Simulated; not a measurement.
Crystal: CuF2.

```
Cu F
1.0
    -1.86640    1.86640    5.96693
     1.86640   -1.86640    5.96693
     1.86640    1.86640   -5.96693
Cu F
1 2
Direct
  0.00000 0.00000 0.00000
  0.00000 0.50000 0.50000
  0.50000 0.00000 0.50000
```

The cell comes from a database or a generator and needn't be the stable form of this composition.

Base run:

```yaml
Program: an electronic-structure code
Functional: PBEsol
Potentials_or_basis: built-in PAW
Cutoff: "420 eV (not typed: the program's choice for these potentials)"
k_mesh: 10 × 10 × 10
Occupations: fermi-dirac, width 0.05 eV
Spin: no spin polarisation
Hubbard_terms: Cu d U = 8 eV
```

Its results: band gap on the k mesh none (metal or under the smearing width); pressure -0.3 GPa.

**Question.** The run is repeated on the same cell with these changes: hubbard terms from Cu d U = 8 eV to Cu d U = 3 eV. What comes out?

**Answer.** Band gap on the k mesh none (metal or under the smearing width); pressure -0.9 GPa.

Caveats: an odd number of electrons without spin polarisation forces a metal; a magnetic or distorted state may lie lower; the run has no spin polarisation; U without spin polarisation on a metal has little footing; the PAW data sets come from PBE, with cores solved anew for the run's functional, which leaves a small shift of forces and pressure.

Of two timed runs behind this (PBEsol+U band structure; inputs of 3 atoms), the shorter needed 29 s of wall time and the longer 32 s, on 2 threads of Intel Xeon at 2.5 GHz (Skylake/Cascade Lake). Launch command: `dft run input.yaml --threads 2 --pin off --max-ram 5632MiB --backend cpu --events-out ev --progress --plain --runs-dir out`. The hosts were shared, so the times are rough. The program was a development build.
